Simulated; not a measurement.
**Does relaxation matter for the field gradients of BeSe with arsenic replacing Se?**

Start: a supercell of BeSe (zinc blende type, F-43m) built from a computed structure from the Materials Project (it need not be an observed phase), with all atoms left at the host's positions.

```cif
data_Be27AsSe26
_symmetry_space_group_name_H-M 'F-43m'
_symmetry_Int_Tables_number 216
_cell_length_a 15.5038
_cell_length_b 15.5038
_cell_length_c 15.5038
_cell_angle_alpha 90.000
_cell_angle_beta 90.000
_cell_angle_gamma 90.000
loop_
_atom_site_label
_atom_site_type_symbol
_atom_site_symmetry_multiplicity
_atom_site_Wyckoff_symbol
_atom_site_fract_x
_atom_site_fract_y
_atom_site_fract_z
Be1 Be 4 a 0.0000 0.0000 0.0000
Be2 Be 48 h 0.1667 0.0000 0.1667
Be5 Be 16 e 0.3333 0.8333 0.1667
Be9 Be 16 e 0.6667 0.6667 0.3333
Be15 Be 24 f 0.5000 0.6667 0.5000
As As 4 d 0.2500 0.7500 0.2500
Se29 Se 48 h 0.4167 0.7500 0.4167
Se32 Se 16 e 0.5833 0.5833 0.4167
Se36 Se 16 e 0.9167 0.4167 0.5833
Se42 Se 24 g 0.7500 0.4167 0.7500
```

One atom of each set is listed; the run and its k-mesh use a cell of 54 atoms with edges of 10.96, 10.96, 10.96 Å.

All values are calculated (DFT, PBE, plane waves and PAW, scalar-relativistic, 420 eV cutoff, Γ-centred 2×2×2 k-points, Fermi–Dirac smearing 0.01 eV, cell charge -1), not measured.

The largest force at the start is 0.75 eV/Å. Relaxing the ions at fixed cell moves them by 0.067 Å at most (atom 5, Be) and 0.021 Å rms.

| site | moved (Å) | first shell before | first shell after | V_zz before (10²¹ V/m²) | η before |
| --- | --- | --- | --- | --- | --- |
| Be2 | 0.014 | 4 Se at 2.24 Å | 4 Se at 2.23–2.25 Å | 0.031 | 0.93 |
| Be5 | 0.067 | 3 Se at 2.24 Å, 1 As at 2.24 Å | 1 As at 2.17 Å, 3 Se at 2.26 Å | -0.44 | 0.00 |
| Be15 | 0.019 | 4 Se at 2.24 Å | 4 Se at 2.22–2.25 Å | 0.053 | 0.33 |
| As | 0.000 | 4 Be at 2.24 Å | 4 Be at 2.17 Å | 0.00 | – |
| Se29 | 0.005 | 4 Be at 2.24 Å | 4 Be at 2.22–2.26 Å | -3.08 | 0.18 |
| Se32 | 0.001 | 4 Be at 2.24 Å | 4 Be at 2.24–2.25 Å | 0.83 | 0.00 |
| Se36 | 0.001 | 4 Be at 2.24 Å | 4 Be at 2.24 Å | 0.77 | 0.00 |
| Se42 | 0.002 | 4 Be at 2.24 Å | 4 Be at 2.24–2.25 Å | 0.37 | 0.12 |

Task: What are V_zz and η after the relaxation?

Result: 

```csv
site,V_zz after,η after,change of V_zz
Be2,-0.045,0.95,–
Be5,-0.51,0.00,-0.07
Be15,0.070,0.64,+0.02
As,0.00,–,0.00
Se29,-2.31,0.21,+0.77
Se32,0.32,0.00,-0.51
Se36,0.45,0.00,-0.32
Se42,0.19,0.76,-0.18
```

The largest change of V_zz along a kept axis is on Se29, from -3.08 to -2.31. In per cent, |V_zz| changes by -62 to -25 on Se (all sites that start above 0.5). Where |V_zz| stays above 0.1 and the axes keep their order, η moves most on Se42, from 0.12 to 0.76. On Be2 the largest principal value lies along another axis in the second run, so the two V_zz can't be compared directly. Other sites with |V_zz| of 0.02 or less aren't listed.

The defect repeats with the cell of 54 atoms, so it feels its images: sites between two images don't show the values beside a lone defect, and zeros or small values of η there can come from the images' arrangement. A uniform background compensates the cell's charge.
Before: The neighbours have not yet relaxed around the defect (largest force 0.75 eV/Å), so a real crystal will differ.
After: The relaxation keeps the site symmetry -43m of the start, so the impurity can't leave its site; a start off the site could end lower.

Time and hardware: of two timed runs behind this (inputs of 54 atoms), the shorter took 2.1 min of wall time and the longer 4.3 min, on one thread of AMD EPYC 7R43 (Zen 3). Launch command: `dft run input.yaml --threads 1 --pin off --max-ram 3072MiB --backend cpu --events-out ev --progress --plain --runs-dir out`. The machines were shared with other jobs. The program was a development build.
